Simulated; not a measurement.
# Si2W (P6_222): a series of runs, part 2 of 3

### Step 3. Band structure, LDA

The input, input.yaml:

```yaml
crystal:
  lattice:
    - [4.6168523821, 0.0, 0.0]
    - [-2.3084261911, 3.9983114484, 0.0]
    - [0.0, 0.0, 6.653222]
  atoms:
    - { symbol: W, position: [0.5, 0.0, 0.5] }
    - { symbol: W, position: [0.5, 0.5, 0.8333333333] }
    - { symbol: W, position: [0.0, 0.5, 0.1666666667] }
    - { symbol: Si, position: [0.327252, 0.163626, 0.1666666667] }
    - { symbol: Si, position: [0.836374, 0.163626, 0.8333333333] }
    - { symbol: Si, position: [0.163626, 0.327252, 0.5] }
    - { symbol: Si, position: [0.672748, 0.836374, 0.1666666667] }
    - { symbol: Si, position: [0.163626, 0.836374, 0.8333333333] }
    - { symbol: Si, position: [0.836374, 0.672748, 0.5] }
kpoints:
  mp_grid: { grid: [7, 7, 4] }
  band_path:
    path:
      - [0.0, 0.0, 0.0]
      - [0.5, 0.0, 0.0]
      - [0.3333333333, 0.3333333333, 0.0]
      - [0.0, 0.0, 0.0]
      - [0.0, 0.0, 0.5]
      - [0.5, 0.0, 0.5]
      - [0.3333333333, 0.3333333333, 0.5]
      - [0.0, 0.0, 0.5]
    npoints: 10
scf:
  occupations: { method: fermi_dirac, width: 0.05 }
hamiltonian:
  xc: lda
  pseudopotentials: { kind: all_electron, lapw: { basis_error: 0.002 } }
output:
  forces: true
  stress: true
  eigenvalues: true
```

Potentials or basis: all-electron LAPW, scalar-relativistic.

On the command line:

```console
$ dft run input.yaml --threads 8 --pin off --max-ram 24576MiB --backend cpu --events-out ev --progress --plain --runs-dir out
```

What it wrote:

```text
Warning: RAYON_NUM_THREADS=8 ignored (pool sized by the plan → 8); use --threads N
LAPW: plane waves up to 7.652 Å⁻¹, error target 2.0e-3 eV per atom; small_component_spin mean_spin; Si in spheres of 1.131 Å, 12 of its electrons in bands, Dirac shells []; W in spheres of 1.463 Å, 38 of its electrons in bands, Dirac shells [] (how accurate: hamiltonian.pseudopotentials.lapw.basis_error, Limitations)
Engine: dft, x86_64-unknown-linux-gnu
Pseudopotentials: kind: all_electron
Pseudopotential: W, LAPW, valence charge 38, lapw/all_electron/scalar/gaussian/W, Koelling and Harmon's equation, gaussian nucleus
Pseudopotential: Si, LAPW, valence charge 12, lapw/all_electron/scalar/gaussian/Si, Koelling and Harmon's equation, gaussian nucleus
Functional definition: SPW92
  exchange = slater_x
  correlation = pw_c
Crystal: 9 atoms, lattice volume = 122.816 Å³
Basis set: ecut = 223.08816234050067 eV, 917 PW (Γ), exchange–correlation at level 2
Bands: 112, of which v1, the nominal top of the filled ones, is band 93 counted from 1 (92 counted from 0)
Symmetry: 12 space group operations
Space group: P6222 (ITA 180), of the structure as read, at distance tolerance 5.0e-5 Å
k-points: 24 of 196 (time reversal used)
Non-local potential: W, projectors of the file, none
Non-local potential: Si, projectors of the file, none
Initial density: superposition of atomic densities (chi_scale 0.1, normalization cell, long waves kept (reshape's long-wave potential 0.00 eV rms))
[... 25 lines left out ...]
  E_band       = -10631.356421
  E_kinetic    = 1521658.184303
  E_xc         = -28982.419319
  E_electrostatic = -2856712.327577  (all electrons and nuclei)
  E_smearing   = -0.003768  (= −TS)
  E_closure    = 0.000000  (closes the sum)
  E_atoms      = -1363959.725013  (free atoms, spherical and without spin; not in F)
  Σ components = -1364036.566361   (vs F -1364036.566361, Δ=0.00e0)
  Basis errors (estimates in eV, not in F): energy 6.9e-4 per atom: plane waves 6.0e-4 (3.2e-4 summed), levels above the bands 3.7e-58, relativity 7.1e-9, radial functions 8.9e-5, core shells 3.5e-7; eigenvalues (radial functions only) 2.6e-6; not estimated: angular momenta, meshes, grids; target (lapw.basis_error) 2.0e-3; muffin-tin radii Si 1.131 Å, W 1.463 Å
--- Forces (eV/Å), atoms counted from 1 ---
  atom   1  W      0.00000000     0.00000000    -0.00000000
  atom   2  W     -0.00000000     0.00000000     0.00000000
  atom   3  W     -0.00000000     0.00000000    -0.00000000
  atom   4  Si     0.04880513     0.02817765     0.00000000
  atom   5  Si    -0.04880513     0.02817765     0.00000000
  atom   6  Si    -0.00000000     0.05635531    -0.00000000
  atom   7  Si    -0.04880513    -0.02817765    -0.00000000
  atom   8  Si     0.04880513    -0.02817765    -0.00000000
  atom   9  Si     0.00000000    -0.05635531     0.00000000
  max |Σ_I F_I| component: 1.45e-17 eV/Å
--- Stress (GPa, compression-positive) ---
       -9.078566       0.000000      -0.000000
       -0.000000      -9.078566      -0.000000
       -0.000000      -0.000000      -9.606401
  P = ⅓ Tr σ = -9.2545 GPa (-92.545 kbar)
--- Band table (eV; the first three rows and the last of 24) ---
  k-point 0: bands = ["-212.4179", "-212.4179", "-212.4179", "-212.4128", "-212.4128", "-212.4128", "-212.4029", "-212.4029", "-212.4029", "-212.3997", "-212.3997", "-212.3997", "-212.3735", "-212.3735", "-212.3735", "-113.6702", "-113.6694", "-113.6694", "-113.6690", "-113.6690", "-113.6683", "-70.5394", "-70.5394", "-70.5390", "-70.5333", "-70.5330", "-70.5330", "-70.5263", "-70.5252", "-70.5252", "-70.5206", "-70.5206", "-70.5201", "-70.5042", "-70.5042", "-70.5033", "-70.5020", "-70.5019", "-70.5019", "-53.7153", "-53.7034", "-53.7034", "-18.1010", "-18.0987", "-18.0987", "-18.0788", "-18.0788", "-18.0078", "-17.9712", "-17.9712", "-17.9575", "-8.0166", "-8.0151", "-8.0151", "-8.0140", "-8.0140", "-8.0134", "-8.0134", "-8.0122", "-8.0117", "-8.0085", "-8.0061", "-8.0061", "-7.9879", "-7.9879", "-7.9877", "-7.9867", "-7.9853", "-7.9853", "-7.9811", "-7.9797", "-7.9797", "6.0350", "9.2438", "9.2438", "13.0174", "13.5537", "13.5537", "14.1862", "14.1862", "14.9982", "15.3936", "15.3936", "15.6668", "16.5688", "16.5688", "17.0717", "17.0717", "17.2209", "17.2209", "17.5618", "18.0426", "19.6282", "22.7724", "22.7858", "22.7858", "22.7897", "23.1475", "23.2048", "23.2048", "23.3784", "23.3784", "23.8421", "23.8677", "23.8677", "24.3915", "24.3915", "24.5611", "25.2385", "25.2385", "25.7752", "27.3056"]
  k-point 1: bands = ["-212.4179", "-212.4179", "-212.4179", "-212.4128", "-212.4128", "-212.4128", "-212.4029", "-212.4029", "-212.4029", "-212.3997", "-212.3997", "-212.3997", "-212.3735", "-212.3735", "-212.3735", "-113.6702", "-113.6697", "-113.6692", "-113.6692", "-113.6688", "-113.6683", "-70.5409", "-70.5385", "-70.5374", "-70.5351", "-70.5339", "-70.5316", "-70.5261", "-70.5255", "-70.5250", "-70.5207", "-70.5204", "-70.5201", "-70.5044", "-70.5040", "-70.5034", "-70.5020", "-70.5019", "-70.5018", "-53.7142", "-53.7074", "-53.7006", "-18.1306", "-18.0939", "-18.0864", "-18.0725", "-18.0535", "-18.0098", "-17.9975", "-17.9708", "-17.9487", "-8.0164", "-8.0153", "-8.0153", "-8.0145", "-8.0138", "-8.0137", "-8.0125", "-8.0118", "-8.0112", "-8.0089", "-8.0079", "-8.0048", "-7.9881", "-7.9877", "-7.9877", "-7.9866", "-7.9858", "-7.9850", "-7.9810", "-7.9802", "-7.9793", "6.2705", "7.9946", "10.4600", "13.2059", "13.5131", "13.8261", "13.8265", "14.4495", "14.6551", "14.8853", "15.0159", "15.1270", "16.7880", "16.8582", "16.8852", "17.2158", "17.4493", "17.7600", "17.9687", "18.1020", "20.1566", "21.8364", "22.5105", "23.0388", "23.0397", "23.0725", "23.0785", "23.1177", "23.3147", "23.3866", "23.6205", "23.7095", "24.1713", "24.2093", "24.5064", "24.5523", "24.7189", "26.2875", "26.5153", "26.7019"]
  k-point 2: bands = ["-212.4179", "-212.4179", "-212.4179", "-212.4128", "-212.4128", "-212.4128", "-212.4029", "-212.4029", "-212.4029", "-212.3997", "-212.3997", "-212.3997", "-212.3735", "-212.3735", "-212.3735", "-113.6700", "-113.6700", "-113.6693", "-113.6691", "-113.6685", "-113.6685", "-70.5414", "-70.5370", "-70.5370", "-70.5353", "-70.5353", "-70.5310", "-70.5259", "-70.5259", "-70.5249", "-70.5208", "-70.5202", "-70.5202", "-70.5045", "-70.5037", "-70.5037", "-70.5020", "-70.5020", "-70.5018", "-53.7113", "-53.7113", "-53.6995", "-18.1420", "-18.0895", "-18.0787", "-18.0787", "-18.0109", "-18.0109", "-18.0065", "-18.0065", "-17.9402", "-8.0160", "-8.0160", "-8.0155", "-8.0150", "-8.0135", "-8.0131", "-8.0131", "-8.0102", "-8.0102", "-8.0097", "-8.0097", "-8.0044", "-7.9882", "-7.9876", "-7.9876", "-7.9862", "-7.9862", "-7.9848", "-7.9807", "-7.9807", "-7.9792", "6.9513", "6.9513", "11.1529", "13.1187", "13.6487", "13.6487", "13.6955", "14.3914", "14.3914", "14.9719", "14.9719", "15.0694", "16.5168", "16.7805", "16.7805", "16.7931", "17.8843", "17.8843", "18.0242", "19.8172", "19.8172", "22.2777", "22.5132", "22.5132", "22.7333", "22.9981", "22.9981", "23.2064", "23.3459", "23.5995", "23.6369", "23.6369", "23.8045", "23.8045", "24.1081", "24.7630", "24.7630", "25.8008", "26.2041", "26.2041"]
  k-point 23: bands = ["-212.4179", "-212.4179", "-212.4179", "-212.4128", "-212.4128", "-212.4128", "-212.4029", "-212.4029", "-212.4029", "-212.3997", "-212.3997", "-212.3997", "-212.3735", "-212.3735", "-212.3735", "-113.6697", "-113.6696", "-113.6695", "-113.6689", "-113.6689", "-113.6688", "-70.5398", "-70.5388", "-70.5387", "-70.5338", "-70.5336", "-70.5327", "-70.5251", "-70.5248", "-70.5241", "-70.5217", "-70.5210", "-70.5209", "-70.5037", "-70.5035", "-70.5030", "-70.5029", "-70.5023", "-70.5021", "-53.7112", "-53.7065", "-53.7043", "-18.1353", "-18.1206", "-18.1190", "-18.0598", "-18.0450", "-18.0286", "-17.9711", "-17.9683", "-17.9395", "-8.0167", "-8.0155", "-8.0151", "-8.0149", "-8.0145", "-8.0143", "-8.0123", "-8.0114", "-8.0094", "-8.0087", "-8.0075", "-8.0066", "-7.9891", "-7.9882", "-7.9880", "-7.9855", "-7.9854", "-7.9848", "-7.9809", "-7.9798", "-7.9796", "9.0042", "9.0494", "9.7663", "10.4576", "10.6787", "11.6106", "13.9469", "14.2724", "14.8137", "15.2440", "16.3531", "16.3683", "16.8020", "16.8624", "17.0418", "17.1425", "18.2278", "18.6166", "18.8791", "19.1940", "20.0082", "21.0640", "21.3248", "21.3484", "21.8928", "22.3522", "22.5502", "22.6863", "23.0685", "23.6325", "23.6990", "24.1601", "25.1419", "25.1460", "25.3898", "25.8722", "26.2609", "26.4778", "26.5706", "27.2195"]
```

It took 18 s on 8 threads of Intel Xeon 6975P-C (Granite Rapids), shared host; peak memory 1.5 GiB.

Results:

| Property | Result |
| --- | --- |
| Free energy | -1364036.5664 eV |
| Pressure | -9.3 GPa |
| Largest force | 0.056 eV/Å |
| Band gap along the path | none (metal or under the smearing width) |

Forces in eV/Å, atoms in the order of the input:
```
W    0.000  0.000  0.000
W    0.000  0.000  0.000
W    0.000  0.000  0.000
Si   0.049  0.028  0.000
Si  -0.049  0.028  0.000
Si   0.000  0.056  0.000
Si  -0.049 -0.028  0.000
Si   0.049 -0.028  0.000
Si   0.000 -0.056  0.000
```

Stress tensor (GPa, compression positive):
```
-9.08  0.00  0.00
 0.00 -9.08  0.00
 0.00  0.00 -9.61
```

Levels at the corners of the path, in eV from the Fermi level:
| point | band 89 | band 90 | band 91 | band 92 | band 93 | band 94 | band 95 | band 96 | band 97 | band 98 |
| --- | --- | --- | --- | --- | --- | --- | --- | --- | --- | --- |
| Γ | -3.33 | -3.33 | -2.98 | -2.50 | -0.92 | 2.23 | 2.24 | 2.24 | 2.24 | 2.60 |
| M | -2.42 | -2.26 | -1.64 | -1.16 | -0.63 | 0.02 | 0.77 | 0.88 | 0.97 | 1.80 |
| K | -3.00 | -2.73 | -1.16 | -1.16 | -0.82 | 0.78 | 1.11 | 1.11 | 1.26 | 1.26 |
| Γ | -3.33 | -3.33 | -2.98 | -2.50 | -0.92 | 2.23 | 2.24 | 2.24 | 2.24 | 2.60 |
| A | -2.66 | -2.66 | -2.52 | -0.73 | -0.73 | 1.73 | 1.97 | 1.97 | 2.19 | 2.45 |
| L | -3.19 | -2.94 | -2.08 | -1.26 | 0.02 | 0.62 | 1.02 | 1.22 | 1.40 | 1.77 |
| H | -1.94 | -1.94 | -1.57 | -1.57 | -0.63 | 0.56 | 0.56 | 0.76 | 1.69 | 1.69 |
| A | -2.66 | -2.66 | -2.52 | -0.73 | -0.73 | 1.73 | 1.97 | 1.97 | 2.19 | 2.45 |

Caveat: spin-orbit coupling is left out, which moves the levels of the heavy elements.

(Part 2 of 3 ends here.)
